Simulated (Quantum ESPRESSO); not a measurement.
**MgO (Periclase): modes at Γ and the response to a field**

Aim: the zone-centre modes of MgO (Periclase).

Method: DFT PBE, scalar-relativistic, plane waves, GBRV ultrasoft pseudopotentials, in Quantum ESPRESSO 7.5.

**Measured values to reproduce.**

For MgO, rocksalt (phase in multiphase steam-pyrolysed phosphate tailings), “Study on Pyrolysis Characteristics of Phosphate Tailings under H2O Atmosphere” (2024, pmc:11084758) gives, by powder XRD, Rietveld refinement: lattice constant a 4.21322 ± 5e-05 Å [refined as one phase in multiphase pyrolysed phosphate tailings, not a pure sample].

“Infrared Optical Properties of Ferropericlase (Mg1-xFexO): Experiment and Theory” (2007, arxiv:0704.2267) reports for MgO, rocksalt, by infrared reflectance, oscillator fit (wedged single crystal slab, 295 K): ε∞ (high-frequency dielectric constant) 2.95 ± 0.1; infrared mode (TO phonon at Gamma (T1u)) 396.5 cm⁻¹.

The database entry behind the starting cell differs from later determinations by our own check (about 0.1 % long), so it need not match the best structure at ambient conditions.

## 1. Set-up

Symmetry: Fm-3m, No. 225, cubic system. Conventional cell: a = 4.217 Å, b = 4.217 Å, c = 4.217 Å, α = 90.00°, β = 90.00°, γ = 90.00°. Mg has 6 O at 2.11 Å nearest. O has 6 Mg at 2.11 Å nearest. Farther neighbours and most contacts between anions are not listed.

## 2. A probe with smearing

A cheap run with smearing and empty bands tells whether the crystal has a gap, which decides between fixed occupations and smearing later on.

probe.in reads:

```
 &control
    calculation='scf',
    prefix='x',
    outdir='./tmp',
    pseudo_dir='./pseudo',
    tprnfor=.true.,
    tstress=.true.,
    verbosity='high',
 /
 &system
    ibrav=0,
    nat=2,
    ntyp=2,
    ecutwfc=55.0,
    ecutrho=440.0,
    occupations='smearing',
    smearing='gaussian',
    degauss=0.01,
 /
 &electrons
    conv_thr=1.0d-07,
    mixing_beta=0.7,
    electron_maxstep=100,
 /
ATOMIC_SPECIES
 Mg     24.3050  Mg.upf
 O      15.9990  O.upf
CELL_PARAMETERS angstrom
    -2.108500000    0.000000000    2.108500000
     0.000000000    2.108500000    2.108500000
    -2.108500000    2.108500000    0.000000000
ATOMIC_POSITIONS crystal
 Mg     0.000000000   0.000000000   0.000000000
 O      0.500000000   0.500000000   0.500000000
K_POINTS automatic
 8 8 8 0 0 0
```

Started as:

```
$ OMP_NUM_THREADS=1 mpirun -n 4 pw.x -nk 4 -in probe.in > probe.out
```

Log:

```text
[banners, grids, parts of the stress and lines that vanish by symmetry left out]
Program PWSCF v.7.5
     Message from routine setup:
     using ibrav=0 with symmetry is DISCOURAGED, use correct ibrav instead
[...]
kinetic-energy cutoff     =      55.0000  Ry
     charge density cutoff     =     440.0000  Ry
     scf convergence threshold =      1.0E-07
[...]
Exchange-correlation= SLA  PW   PBE  PBE
                           (   1   4   3   4   0   0   0)
[...]
48 Sym. Ops., with inversion, found
[...]
(     0          1          0      )
                  (     0          0          1      )
[...]
(  0.0000000  1.0000000  0.0000000 )
                  ( -0.0000000 -0.0000000  1.0000000 )
[...]
(     1          0         -1      )
                  (     0          0         -1      )
[...]
( -0.0000000 -1.0000000 -0.0000000 )
[...]
(     0          1         -1      )
                  (     0          1          0      )
[...]
( -1.0000000  0.0000000  0.0000000 )
                  (  0.0000000  1.0000000 -0.0000000 )
[...]
number of k points=    29  Gaussian smearing, width (Ry)=  0.0100
[...]
End of self-consistent calculation
[...]
the Fermi energy is    10.4840 ev
!    total energy              =    -157.87374729 Ry
[...]
convergence has been achieved in   7 iterations
[...]
atom    1 type  1   force =     0.00000000    0.00000000   -0.00000000
     atom    2 type  2   force =     0.00000000    0.00000000    0.00000000
[...]
Total force =     0.000000     Total SCF correction =     0.000000
[...]
total   stress  (Ry/bohr**3)                   (kbar)     P=       41.83
[...]
XML data file, charge density, pseudopotentials, collected wavefunctions

   JOB DONE.
```

Wall time 2.5 s (4 MPI ranks of Intel Xeon Gold 6455B (Sapphire Rapids), shared host); 8.8 s of CPU time.

This step gave:

* volume per atom: 9.374 Å³
* pressure: 4.183 GPa
* gap on the k-mesh: 4.734 eV

A gap of 4.7 eV opens on this mesh, so the crystal is taken as an insulator; the start stands at 4.2 GPa.

## 3. Relaxation

The relaxation runs at a cutoff a fifth above that of the response, since stress converges more slowly with the basis than frequencies do. Forces and stress are brought to rest with tight thresholds.

relax.in reads:

```
 &control
    calculation='vc-relax',
    prefix='x',
    outdir='./tmp',
    pseudo_dir='./pseudo',
    tprnfor=.true.,
    tstress=.true.,
    forc_conv_thr=2.0d-05,
    etot_conv_thr=1.0d-07,
    nstep=40,
 /
 &system
    ibrav=0,
    nat=2,
    ntyp=2,
    ecutwfc=66,
    ecutrho=528.0,
    occupations='fixed',
    nbnd=10,
 /
 &electrons
    conv_thr=1.0d-11,
    mixing_beta=0.7,
    electron_maxstep=100,
 /
 &ions
 /
 &cell
    press_conv_thr=0.2,
 /
ATOMIC_SPECIES
 Mg     24.3050  Mg.upf
 O      15.9990  O.upf
CELL_PARAMETERS angstrom
    -2.108500000    0.000000000    2.108500000
     0.000000000    2.108500000    2.108500000
    -2.108500000    2.108500000    0.000000000
ATOMIC_POSITIONS crystal
 Mg     0.000000000   0.000000000   0.000000000
 O      0.500000000   0.500000000   0.500000000
K_POINTS automatic
 10 10 10 0 0 0
```

Started as:

```
$ OMP_NUM_THREADS=1 mpirun -n 4 pw.x -nk 4 -in relax.in > relax.out
```

Log:

```text
[banners, grids, parts of the stress and lines that vanish by symmetry left out]
[banner, memory and clock lines left out]
Program PWSCF v.7.5

[...]
kinetic-energy cutoff     =      66.0000  Ry
     charge density cutoff     =     528.0000  Ry
     scf convergence threshold =      1.0E-11
[...]
energy convergence thresh.=      1.0E-07
     force convergence thresh. =      2.0E-05
     press convergence thresh. =      2.0E-01
     Exchange-correlation= SLA  PW   PBE  PBE
                           (   1   4   3   4   0   0   0)
[...]
48 Sym. Ops., with inversion, found
[...]
number of k points=    47
[...]
End of self-consistent calculation
[...]
highest occupied, lowest unoccupied level (ev):     7.7808   12.5142
!    total energy              =    -157.87395257 Ry
[...]
convergence has been achieved in   9 iterations
[...]
atom    1 type  1   force =     0.00000000    0.00000000    0.00000000
     atom    2 type  2   force =     0.00000000    0.00000000    0.00000000
     Total force =     0.000000     Total SCF correction =     0.000000
[...]
total   stress  (Ry/bohr**3)                   (kbar)     P=       42.48
[...]
number of bfgs steps    =   0
[...]
CELL_PARAMETERS (angstrom)
[...]
ATOMIC_POSITIONS (crystal)
Mg               0.0000000000        0.0000000000        0.0000000000
O                0.5000000000        0.5000000000        0.5000000000
[...]
New effective cutoffs (rho, wfc):  519.64   65.05
[...]
End of self-consistent calculation
[...]
highest occupied, lowest unoccupied level (ev):     7.5236   12.0507
!    total energy              =    -157.87442151 Ry
[...]
convergence has been achieved in   7 iterations
[...]
atom    1 type  1   force =     0.00000000    0.00000000   -0.00000000
     atom    2 type  2   force =    -0.00000000    0.00000000   -0.00000000
     Total force =     0.000000     Total SCF correction =     0.000000
[...]
total   stress  (Ry/bohr**3)                   (kbar)     P=        8.14
[...]
number of bfgs steps    =   1
[...]
CELL_PARAMETERS (angstrom)
[...]
ATOMIC_POSITIONS (crystal)
Mg              -0.0000000000        0.0000000000        0.0000000000
O                0.5000000000        0.5000000000        0.5000000000
[...]
New effective cutoffs (rho, wfc):  517.85   64.83
[...]
End of self-consistent calculation
[...]
highest occupied, lowest unoccupied level (ev):     7.4627   11.9411
!    total energy              =    -157.87444070 Ry
[...]
convergence has been achieved in   7 iterations
[...]
atom    1 type  1   force =    -0.00000000   -0.00000000   -0.00000000
     atom    2 type  2   force =     0.00000000    0.00000000   -0.00000000
     Total force =     0.000000     Total SCF correction =     0.000000
[...]
total   stress  (Ry/bohr**3)                   (kbar)     P=        0.31
[...]
number of bfgs steps    =   2
[...]
CELL_PARAMETERS (angstrom)
[...]
ATOMIC_POSITIONS (crystal)
Mg              -0.0000000000       -0.0000000000        0.0000000000
O                0.5000000000        0.5000000000        0.5000000000
[...]
New effective cutoffs (rho, wfc):  517.78   64.82
[...]
End of self-consistent calculation
[...]
highest occupied, lowest unoccupied level (ev):     7.4602   11.9367
!    total energy              =    -157.87444073 Ry
[...]
convergence has been achieved in   5 iterations
[...]
atom    1 type  1   force =     0.00000000   -0.00000000   -0.00000000
     atom    2 type  2   force =    -0.00000000   -0.00000000   -0.00000000
     Total force =     0.000000     Total SCF correction =     0.000000
[...]
total   stress  (Ry/bohr**3)                   (kbar)     P=        0.00
[...]
bfgs converged in   4 scf cycles and   3 bfgs steps
[...]
End of BFGS Geometry Optimization
     Final enthalpy           =    -157.8744407335 Ry
     File ./tmp/x.bfgs deleted, as requested
[...]
CELL_PARAMETERS (angstrom)
[...]
ATOMIC_POSITIONS (crystal)
Mg              -0.0000000000       -0.0000000000        0.0000000000
O                0.5000000000        0.5000000000        0.5000000000
[...]
Final scf calculation at the relaxed structure.
[...]
kinetic-energy cutoff     =      66.0000  Ry
     charge density cutoff     =     528.0000  Ry
     scf convergence threshold =      1.0E-13
[...]
press convergence thresh. =      2.0E-01
     Exchange-correlation= SLA  PW   PBE  PBE
                           (   1   4   3   4   0   0   0)
[...]
48 Sym. Ops., with inversion, found
[...]
number of k points=    47
[...]
End of self-consistent calculation
[...]
highest occupied, lowest unoccupied level (ev):     7.4602   11.9366
!    total energy              =    -157.87445558 Ry
[...]
convergence has been achieved in  11 iterations
[...]
atom    1 type  1   force =     0.00000000    0.00000000   -0.00000000
     atom    2 type  2   force =    -0.00000000   -0.00000000    0.00000000
     Total force =     0.000000     Total SCF correction =     0.000000
[...]
total   stress  (Ry/bohr**3)                   (kbar)     P=       -0.06
[...]
XML data file, charge density, pseudopotentials, collected wavefunctions
```

Elapsed: 9.9 s, on 4 MPI ranks.

Step by step:

| step | energy less that of the first step (eV) | largest force (eV/Å) | pressure (GPa) | volume (Å³) |
| --- | --- | --- | --- | --- |
| 1 | 0.0000 | 0.0000 | 4.25 | 18.75 |
| 2 | -0.0064 | 0.0000 | 0.81 | 19.16 |
| 3 | -0.0066 | 0.0000 | 0.03 | 19.26 |
| 4 | -0.0066 | 0.0000 | 0.00 | 19.26 |
| 5 | -0.0068 | 0.0000 | -0.01 | 19.26 |

| conventional cell, symmetrised | before | after | change |
| --- | --- | --- | --- |
| a (Å) | 4.217 | 4.255 | +0.9 % |
| b (Å) | 4.217 | 4.255 | +0.9 % |
| c (Å) | 4.217 | 4.255 | +0.9 % |
| volume (Å³/atom) | 9.37 | 9.63 | +2.7 % |

Final coordinates:

```xyz
2
Lattice="-2.1275 0.0000 2.1275 0.0000 2.1275 2.1275 -2.1275 2.1275 0.0000" Properties=species:S:1:pos:R:3 pbc="T T T"
Mg    0.0000    0.0000    0.0000
O    -2.1275    2.1275    2.1275
```

The last row of the table of steps is pw.x's closing run on a basis chosen anew for the final cell, so its energy can jump.

Read from the output:

```
volume per atom   : 9.630 Å³
pressure          : -0.006000 GPa
gap on the k-mesh : 4.476 eV
```

The volume changes by +2.7 % from the cell with which this run began.

## 4. Self-consistent run for the response

Perturbation theory inherits every error of the wavefunctions, so the threshold is set near the limit of the arithmetic. With a gap, occupations are fixed, which also allows the response to an electric field.

scf.in reads:

```
 &control
    calculation='scf',
    prefix='x',
    outdir='./tmp',
    pseudo_dir='./pseudo',
    tprnfor=.true.,
    tstress=.true.,
 /
 &system
    ibrav=0,
    nat=2,
    ntyp=2,
    ecutwfc=55.0,
    ecutrho=440.0,
    occupations='fixed',
    nbnd=10,
 /
 &electrons
    conv_thr=1.0d-12,
    mixing_beta=0.7,
    electron_maxstep=100,
 /
ATOMIC_SPECIES
 Mg     24.3050  Mg.upf
 O      15.9990  O.upf
CELL_PARAMETERS angstrom
    -2.127540829    0.000000000    2.127540829
     0.000000000    2.127540829    2.127540829
    -2.127540829    2.127540829    0.000000000
ATOMIC_POSITIONS crystal
 Mg     0.000000000   0.000000000   0.000000000
 O      0.500000000   0.500000000   0.500000000
K_POINTS automatic
 12 12 12 0 0 0
```

Started as:

```
$ OMP_NUM_THREADS=1 mpirun -n 4 pw.x -nk 4 -in scf.in > scf.out
```

Log:

```text
[banners, grids, parts of the stress and lines that vanish by symmetry left out]
[banner, memory and clock lines left out]
Program PWSCF v.7.5

[...]
kinetic-energy cutoff     =      55.0000  Ry
     charge density cutoff     =     440.0000  Ry
     scf convergence threshold =      1.0E-12
[...]
Exchange-correlation= SLA  PW   PBE  PBE
                           (   1   4   3   4   0   0   0)
[...]
48 Sym. Ops., with inversion, found
[...]
number of k points=    72
[...]
End of self-consistent calculation
[...]
highest occupied, lowest unoccupied level (ev):     7.4604   11.9369
!    total energy              =    -157.87425320 Ry
[...]
convergence has been achieved in  10 iterations
[...]
atom    1 type  1   force =     0.00000000    0.00000000    0.00000000
     atom    2 type  2   force =     0.00000000    0.00000000    0.00000000
     Total force =     0.000000     Total SCF correction =     0.000000
[...]
total   stress  (Ry/bohr**3)                   (kbar)     P=       -1.00
[...]
XML data file, charge density, pseudopotentials, collected wavefunctions
```

It took 3.6 s on 4 MPI ranks.

Numbers from this step:

- pressure: -0.1000 GPa

The cell stands at -0.10 GPa, close enough for phonons.

(Continued in part 2 of 5.)

[Host names and launcher messages were left out of these logs when they were recorded.]

[Logs are printed without paths, hosts, clocks, repeated set-up lines and the standing remarks that a program may print on its own settings, such as how far it seeks lower states.]

[Hosts, paths, dates, database ids (printed as entryN), source tags and the programs' standing remarks are cut or masked in the printed files.]
